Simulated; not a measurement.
Calculated gradients around a point defect for SiC with Sn replacing Si

Defect: Sn replacing Si, neutral cell, 54 atoms; a supercell of SiC (zinc blende type, F-43m) built from a COD entry, with the ions relaxed around the defect (PBE).

Space group F-43m (No. 216); a = 13.0740 Å.

```csv
site,Wyckoff,site symmetry,x,y,z
Sn,4a,-43m,0.0000,0.0000,0.0000
Si2,48h,..m,0.1683,0.9994,0.1683
Si5,16e,.3m,0.3333,0.8333,0.1667
Si9,16e,.3m,0.6667,0.6667,0.3333
Si15,24f,2.mm,0.5000,0.6667,0.5000
C28,16e,.3m,0.0916,0.9084,0.0916
C29,24g,2.mm,0.2500,0.9165,0.2500
C33,48h,..m,0.5833,0.7502,0.4167
C41,16e,.3m,0.4166,0.5834,0.4166
C54,4c,-43m,0.7500,0.2500,0.7500
```

One atom of each set is listed; the run and its k-mesh use a cell of 54 atoms with edges of 9.24, 9.24, 9.24 Å.

Level of theory: DFT, PBE, plane waves and PAW, scalar-relativistic, 420 eV cutoff, Γ-centred 3×3×3 k-points, Fermi–Dirac smearing 0.01 eV.

V_zz is the principal component of the electric field gradient with the largest magnitude, and η = (V_xx − V_yy)/V_zz.

(1) What gradients do the nuclei at and around the defect feel?

## Answers

(1) The run is not spin-polarised.

| site | atoms alike | distance (Å) | to the next image (Å) | V_zz (10²¹ V/m²) | η |
| --- | --- | --- | --- | --- | --- |
| Sn | 1 | 0.00 | 9.24 | 0.00 | – |
| C28 | 4 | 2.07 | 7.65 | 0.70 | 0.00 |
| Si2 | 12 | 3.11 | 6.13 | 0.80 | 0.59 |
| C33 | 12 | 3.61 | 6.45 | -0.059 | 0.79 |
| Si15 | 6 | 4.36 | 6.89 | -0.020 | 0.08 |
| C29 | 6 | 4.75 | 4.75 | -0.63 | 0.02 |
| Si9 | 4 | 5.34 | 5.34 | -0.053 | 0.00 |
| Si5 | 4 | 5.34 | 5.34 | 0.045 | 0.00 |
| C41 | 4 | 5.66 | 5.66 | 0.004 | 0.00 |
| C54 | 1 | 5.66 | 5.66 | 0.00 | – |

In the pure host every site is cubic and has no gradient, so all of these come from the defect and its images; values under about 0.05 can also be noise of the relaxation.

The impurity has 4 C at 2.07 Å. Its isomer shift, from the density at the nucleus and a line fitted to measured compounds (rms miss 0.12 mm/s), is 1.11 mm/s against SnO₂, with ΔE_Q = 0.00 mm/s.

The defect repeats with the cell of 54 atoms, so it feels its images. C29, Si9, Si5, C41 and C54 lie about as near to a second image as to the first, so V_zz and η there (zeros too) aren't those beside a lone defect. The relaxation keeps the site symmetry -43m of the start, so the impurity can't leave its site; a start off the site could end lower. Without spin–orbit coupling (the program notes it for Sn) the gradients can shift by some per cent, and by up to a factor of two, as the program warns. The cell keeps the host's lattice, and with the defect in it the PBE pressure is 7 GPa.

The relaxation (4 steps) took 78 s of wall time (78 s of CPU time) and 1.2 GiB at its peak, on 1 thread of Intel Xeon 6975P-C (Granite Rapids) (x86_64; 2 cores open to the job, memory cap 3.0 GiB, no GPU), a shared host with a load of 0.4 a core.
